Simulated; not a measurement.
# KAg2PS4: a relaxation, part 3 of 3

Aim: relax the cell and atoms of KAg2PS4.

DFT PBEsol, scalar-relativistic, plane waves, PAW. Earlier steps stand in the parts before.

### 4 Changed: basis.precision f64, dr2_threshold 1.0e-11, eigensolver.kind davidson, accuracy medium, ecutwfc left out

input.yaml

```yaml
crystal:
  lattice:
    - [-3.2513679001, 3.2513679001, 4.1415590745]
    - [3.2513679001, -3.2513679001, 4.1415590745]
    - [3.2513679001, 3.2513679001, -4.1415590745]
  atoms:
    - { symbol: K, position: [0.5, 0.5, 0.0] }
    - { symbol: Ag, position: [0.75, 0.25, 0.5] }
    - { symbol: Ag, position: [0.25, 0.75, 0.5] }
    - { symbol: P, position: [0.0, 0.0, 0.0] }
    - { symbol: S, position: [0.3253454253, 0.3253454253, 0.3694715811] }
    - { symbol: S, position: [0.6746545747, 0.0441261559, 0.0] }
    - { symbol: S, position: [0.9558738441, 0.9558738441, 0.6305284189] }
    - { symbol: S, position: [0.0441261559, 0.6746545747, 0.0] }
basis:
  precision: f64
kpoints:
  mp_grid: { grid: [6, 6, 6] }
hamiltonian:
  xc: pbesol
scf:
  occupations: { method: gaussian, width: 0.02 }
  convergence: { dr2_threshold: 1.0e-11 }
  eigensolver: { kind: davidson }
output:
  forces: true
  eigenvalues: true
  stress: true
accuracy: medium
```

Started as:

```console
$ dft run input.yaml --threads 4 --pin off --max-ram 9216MiB --backend cpu --events-out ev --progress --plain --runs-dir out
```

Standard output:

```text
Warning: RAYON_NUM_THREADS=4 ignored (pool sized by the plan → 4); use --threads N
Engine: dft, x86_64-unknown-linux-gnu
Pseudopotentials: kind: paw
Pseudopotential: K, paw, valence charge 9, recommended cutoff 420 eV (normal), K.paw
Pseudopotential: Ag, paw, valence charge 19, recommended cutoff 420 eV (normal), Ag.paw
Pseudopotential: P, paw, valence charge 5, recommended cutoff 420 eV (normal), P.paw
Pseudopotential: S, paw, valence charge 6, recommended cutoff 420 eV (normal), S.paw
Functional definition: PBEsol
  exchange = pbesol_x
  correlation = pbesol_c
Crystal: 8 atoms, lattice volume = 175.128 Å³
Basis set: ecut = 420 eV, 3429 PW (Γ), exchange–correlation on 90×90×90 points (8 copies of the dense FFT grid, shifted against one another)
Bands: 46, of which v1, the nominal top of the filled ones, is band 38 counted from 1 (37 counted from 0)
Symmetry: 8 space group operations
Space group: I-42m (ITA 121), of the structure as read, at distance tolerance 5.6e-5 Å
k-points: 30 of 216 (time reversal used)
Non-local potential: K, projectors of the file, l = 0: 3, l = 1: 2, l = 2: 2
Non-local potential: Ag, projectors of the file, l = 0: 3, l = 1: 2, l = 2: 2, l = 3: 1
Non-local potential: P, projectors of the file, l = 0: 2, l = 1: 2, l = 2: 2
Non-local potential: S, projectors of the file, l = 0: 2, l = 1: 2, l = 2: 2
PAW form: soft (Blöchl's): semilocal exchange-correlation on the pseudo side does not see the compensation charge
PAW frozen core: K, regenerated for the run's functional, and the local potential with it (the file was generated under x = pbe(κ = 0.804, μ = 0.2195149727645171), c = pbe(β = 0.06672455060314922))
PAW frozen core: Ag, regenerated for the run's functional, and the local potential with it (the file was generated under x = pbe(κ = 0.804, μ = 0.2195149727645171), c = pbe(β = 0.06672455060314922))
PAW frozen core: P, regenerated for the run's functional, and the local potential with it (the file was generated under x = pbe(κ = 0.804, μ = 0.2195149727645171), c = pbe(β = 0.06672455060314922))
PAW frozen core: S, regenerated for the run's functional, and the local potential with it (the file was generated under x = pbe(κ = 0.804, μ = 0.2195149727645171), c = pbe(β = 0.06672455060314922))
PAW one-centre angular grid: K, 110 points (default); XC on 64 Gauss nodes
PAW one-centre angular grid: Ag, 590 points (default); XC on 64 Gauss nodes
PAW one-centre angular grid: P, 110 points (default); XC on 64 Gauss nodes
PAW one-centre angular grid: S, 110 points (default); XC on 64 Gauss nodes
Initial density: superposition of atomic densities (neutral atoms: chi_scale 0, normalization atom), corrected by the library's trained network
Initial wavefunctions: pseudopotential atomic-orbital guess
Functional: x = pbesol(κ = 0.804, μ = 0.12345679012345678), c = pbesol(β = 0.046)
SCF iter   1: F=—  HF=-20844.069920 eV  |F-HF|=—  |Δ(HF+E_count)|=         —  Δρ=5.50e-3  dr2=5.78e-2  ethr=1.77e-3  ⟨swp⟩=14.4  Hψ=6495  notcnv=1
preconditioner: auto → Resta (q_TF=auto, 2.374 Å⁻¹)  ε∞=5.7  [insulator: Δε(μ)=1.114 eV  Ē_g=9.838 eV  σ=0.020 eV  W_gap=1.00  n_scr=42 (ndim 8)  ℏωp=21.4 eV  f_vac=0.004  D(μ)=0.00/eV (n_scr^D=0)  ε∞_Penn≈5.7]
SCF iter   2: F=—  HF=-20844.056715 eV  |F-HF|=—  |Δ(HF+E_count)|=   1.32e-2  Δρ=1.91e-3  dr2=8.08e-3  ethr=7.61e-5  ⟨swp⟩=5.5  Hψ=3723  notcnv=0  defer=26
SCF iter   3: F=—  HF=-20844.055502 eV  |F-HF|=—  |Δ(HF+E_count)|=   1.21e-3  Δρ=8.10e-4  dr2=1.58e-3  ethr=1.06e-5  ⟨swp⟩=3.2  Hψ=2935  notcnv=0  defer=1
automatic band count: iteration 3 solves 43 bands in place of 46: the levels show a gap, and the empty bands left out lie too high to hold charge; the band table lists the bands solved (type scf.n_extra_bands for more)
iter 4 solved again at ethr=1.34e-7 eV; its pass at ethr=2.08e-6 eV (dr2=1.02e-4 eV) is discarded
SCF iter   4: F=—  HF=-20844.055413 eV  |F-HF|=—  |Δ(HF+E_count)|=   8.92e-5  Δρ=2.25e-4  dr2=1.02e-4  ethr=1.34e-7  ⟨swp⟩=3.0  Hψ=5534  notcnv=0
SCF iter   5: F=—  HF=-20844.055463 eV  |F-HF|=—  |Δ(HF+E_count)|=   5.01e-5  Δρ=5.77e-5  dr2=9.05e-6  ethr=1.34e-7  ⟨swp⟩=3.0  Hψ=2572  notcnv=0
SCF iter   6: F=—  HF=-20844.055467 eV  |F-HF|=—  |Δ(HF+E_count)|=   3.85e-6  Δρ=1.80e-5  dr2=6.64e-7  ethr=1.19e-8  ⟨swp⟩=3.1  Hψ=3214  notcnv=0
SCF iter   7: F=—  HF=-20844.055467 eV  |F-HF|=—  |Δ(HF+E_count)|=   2.61e-7  Δρ=4.08e-6  dr2=4.44e-8  ethr=8.74e-10  ⟨swp⟩=3.0  Hψ=3239  notcnv=0
SCF iter   8: F=—  HF=-20844.055467 eV  |F-HF|=—  |Δ(HF+E_count)|=  4.26e-10  Δρ=1.16e-6  dr2=4.48e-9  ethr=5.84e-11  ⟨swp⟩=3.1  Hψ=3124  notcnv=0
SCF iter   9: F=—  HF=-20844.055467 eV  |F-HF|=—  |Δ(HF+E_count)|=   1.28e-9  Δρ=2.93e-7  dr2=2.15e-10  ethr=5.89e-12  ⟨swp⟩=3.0  Hψ=3013  notcnv=0
iter 10 closing phase opened: the close's accurate solve read dr2=1.17e-11 eV against 1.00e-11 eV; the close is withheld, and while its budget lasts the loop goes on, solving accurately
SCF iter  10: F=-20844.055467 eV  HF=-20844.055467 eV  |F-HF|=0.00e0  |Δ(HF+E_count)|=  1.60e-10  Δρ=5.91e-8  dr2=7.75e-12  ethr=1.52e-12 (applied; sched 1.00e-12)  ⟨swp⟩=2.1  Hψ=7755  notcnv=0
SCF iter  11: F=—  HF=-20844.055467 eV  |F-HF|=—  |Δ(HF+E_count)|=  7.28e-12  Δρ=7.01e-8  dr2=1.17e-11  ethr=1.00e-12  ⟨swp⟩=1.0  Hψ=1290  notcnv=0
SCF iter  12: F=-20844.055467 eV  HF=-20844.055467 eV  |F-HF|=7.28e-12  |Δ(HF+E_count)|=    0.00e0  Δρ=3.39e-8  dr2=2.53e-12  ethr=3.05e-12 (applied; sched 1.00e-12)  ⟨swp⟩=5.0  Hψ=4855  notcnv=0
SCF 1 converged in 12 iterations: F = -20844.055467 eV  dr2 = 2.53e-12
  Residual-converged pass: the last iteration was solved by the pass's rule, and is the pass (adopted: true)  max |occ|·‖R‖ = 9.3e-9 eV (tolerance 1.0e-8 eV)  dr2=2.53e-12  dr2_onsite=2.55e-13
SCF converged after 12 iterations
Free energy (F): -20844.055467 eV
Harris-Foulkes:  -20844.055467 eV  (|F-HF|=7.28e-12)
Internal energy: -20844.055467 eV  (E = F + TS)
E sigma→0 (E₀):  -20844.055467 eV
Fermi energy:    7.969926 eV
--- Per-component energies (eV) ---
  E_band       = -876.040354
  E_kinetic    = 1811.797964
  E_local      = -8121.245645  (includes V_loc(G=0)·N_el)
  E_nonlocal   = 329.356832
  E_hartree    = 3515.058791
  E_xc         = -946.143952
  E_vxc        = -1042.289717  (∫ρ·V_xc dr)
  E_paw        = -11324.662533  (= ΣΔE_a)
  E_vpaw       = -883.777841  (= ΣTr[D̂ρ^β])
  E_aug_tail   = 0.000594  (compensation charges beyond the density's cutoff)
  E_ewald      = -6109.264775
  E_core_change = 1.047257  (= ΣΔE_core)
  E_smearing   = -0.000000  (= −TS)
  E_closure    = -0.000000  (closes the sum)
  Σ components = -20844.055467   (vs F -20844.055467, Δ=0.00e0)
--- Forces (eV/Å), atoms counted from 1 ---
  atom   1  K     -0.00000000    -0.00000000     0.00000000
  atom   2  Ag    -0.00000000     0.00000000    -0.00000000
  atom   3  Ag     0.00000000    -0.00000000     0.00000000
  atom   4  P     -0.00000000     0.00000000    -0.00000000
  atom   5  S      0.00412679     0.00412679     0.00023243
  atom   6  S      0.00412679    -0.00412679    -0.00023243
  atom   7  S     -0.00412679    -0.00412679     0.00023243
  atom   8  S     -0.00412679     0.00412679    -0.00023243
  max |Σ_I F_I| component: 2.78e-17 eV/Å
--- Stress (GPa, compression-positive) ---
        0.016923       0.000000       0.000000
        0.000000       0.016923      -0.000000
        0.000000      -0.000000       0.014275
  P = ⅓ Tr σ = 0.0160 GPa (0.160 kbar)
--- Band table (eV; the first three rows and the last of 30) ---
  k-point 0: bands = ["-83.7358", "-83.7357", "-47.2767", "-47.2767", "-47.2765", "-47.2765", "-47.2511", "-47.2506", "-22.1040", "-8.6907", "-5.9412", "-5.9412", "-5.7857", "-5.5944", "-5.5254", "-5.5254", "-2.0950", "0.9455", "1.1888", "1.1888", "2.2026", "2.8077", "3.0454", "3.0454", "3.1956", "3.2996", "3.6143", "3.6143", "3.6488", "4.3367", "4.4039", "5.3035", "5.3586", "5.3586", "5.4307", "6.0790", "6.0790", "6.4897", "8.5524", "10.3508", "10.7695", "10.9619", "10.9619"]
  k-point 1: bands = ["-83.7358", "-83.7357", "-47.2767", "-47.2766", "-47.2766", "-47.2765", "-47.2511", "-47.2506", "-22.1040", "-8.6649", "-5.9592", "-5.9543", "-5.7878", "-5.7051", "-5.5349", "-5.4721", "-1.9648", "0.9937", "1.0113", "1.3050", "2.2483", "2.8329", "2.8975", "2.9870", "3.3212", "3.4444", "3.5700", "3.6646", "3.8986", "4.2834", "4.4845", "4.8993", "4.9088", "5.3743", "5.7121", "5.9626", "6.1782", "6.3005", "9.2192", "10.2121", "10.5176", "10.6231", "11.0295"]
  k-point 2: bands = ["-83.7358", "-83.7357", "-47.2767", "-47.2767", "-47.2765", "-47.2765", "-47.2511", "-47.2506", "-22.1038", "-8.6055", "-6.0941", "-5.9819", "-5.9772", "-5.5593", "-5.5522", "-5.4285", "-1.7093", "0.7249", "1.1943", "1.4631", "2.3777", "2.5398", "2.8060", "3.0040", "3.3834", "3.5465", "3.5631", "3.7226", "4.0454", "4.1182", "4.5180", "4.8539", "4.9504", "5.2815", "5.5474", "5.6877", "6.0033", "6.8316", "9.6045", "10.1835", "10.2690", "10.4212", "10.8325"]
  k-point 29: bands = ["-83.7358", "-83.7357", "-47.2767", "-47.2767", "-47.2765", "-47.2765", "-47.2511", "-47.2506", "-22.1036", "-8.5206", "-6.2965", "-6.1409", "-6.1409", "-5.4112", "-5.3870", "-5.3870", "-1.6957", "1.6751", "1.6751", "1.6978", "2.0205", "2.4868", "2.7438", "3.0151", "3.0151", "3.3861", "3.6267", "3.6658", "3.8171", "3.8368", "3.8368", "4.6789", "4.6789", "4.8153", "5.1404", "6.4097", "6.4097", "7.3875", "9.0650", "10.3455", "10.3455", "10.8333", "11.3450"]
```

Wall time 8.9 s (4 threads of an x86-64 CPU, shared host); peak memory 0.64 GiB.

```csv
run,ending,energy change,pressure (GPa),gap (eV),force (eV/Å),cycles,time
step 3,converged,0,0.0,1.16,0.01,-,26 s
variant,converged,0.0 meV/atom,0.0,1.16,0.01,12,8.9 s
```

The changed input (arithmetic precision, convergence setting, solver and accuracy level) leaves the energy the same to the digits printed.

### 5 What came out

This closing draws on all 3 parts. Changes of volume or cell count from the first structure of part 1.

```
                                                                                                                                  quantity                                                                      value
                                                                                                               relaxed cell (conventional)  a = 6.503 Å, b = 6.503 Å, c = 8.283 Å, α = 90.00°, β = 90.00°, γ = 90.00°
                                                                                                                      space group (0.01 Å)                                                            I-42m (No. 121)
                                                                                                                                    volume                                                              21.89 Å³/atom
                                                                   formation energy (elements from runs with the same settings, not shown)                                                              -0.49 eV/atom
                                                                                                                           gap on the mesh                                                                    1.16 eV
step 4, run with basis.precision f64, dr2_threshold 1.0e-11, eigensolver.kind davidson, accuracy medium, ecutwfc left out (against step 3)                                                               0.0 meV/atom
```

**Reading.** Relaxation lowered the volume by 3.0 %. The start is a reported cell, which holds thermal expansion that this zero-temperature run lacks.

The gaps are Kohn-Sham values of a semilocal functional, not quasiparticle or optical gaps. Such gaps usually fall short of the measured ones.
